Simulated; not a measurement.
**Ag2F: strain energy, fitted**

Ag2F, P-3m1, a = 2.980 Å, c = 5.775 Å. The structure is a COD entry; whether it is the stable form wasn't checked. The program: PBE+D3(BJ), PAW, 420 eV, Γ-centred 18×18×8 mesh on 3 atoms, Gaussian smearing 0.10 eV; no spin polarisation. Series: uniaxial strain along c, with a, b and atoms relaxed; x is the strain in per cent. y is the free energy over the unstrained cell, V0 = 14.800 Å³/atom.

| x (%) | y (meV/atom) |
| --- | --- |
| -4.5 | ? |
| -3.0 | 5.63 |
| -1.5 | 1.44 |
| 0.0 | 0.00 |
| 1.5 | 1.46 |
| 3.0 | 5.88 |
| 4.5 | 13.26 |

Fit y = c2 x² + c3 x³ to the other rows, turn c2 into a modulus, and predict the missing energy.

Least squares on the rows shown. y = 0.6382 x² + 0.003822 x³. In eV per unit strain² c2 is 6.382; this is Young's modulus along the axis (E = ½ Y V0 ε²): 2 × 6.382 × 160.2 / (14.800) = 138 GPa. At x = -4.5 the fit asked for gives 12.58 meV/atom. The run gave 12.38 meV/atom, so the fit is 0.20 meV/atom too high, 1.5 % of the span of the series, against an rms of 0.02 meV/atom on the fitted rows. The row lies outside the fitted range. With a term in x⁴ added, a fit to the same known rows predicts 12.42 meV/atom, so most of the miss is curvature that the known rows already hold.

The cell has an odd number of electrons and ran without spin polarisation, so a magnetic or disproportionated state may lie lower.

Wall time of the runs with 3 atoms in the input, where recorded: PBE+D3(BJ) single point, 4.5 s; PBE+D3(BJ) cell relaxation (6 runs), 80 to 97 s each. They ran on one thread (processor not recorded). Launch command: `dft run input.yaml --threads 1 --pin off --max-ram 1331MiB --backend cpu --events-out ev --progress --plain --runs-dir out`. Each time covers all that its run computed. The program was a development build.
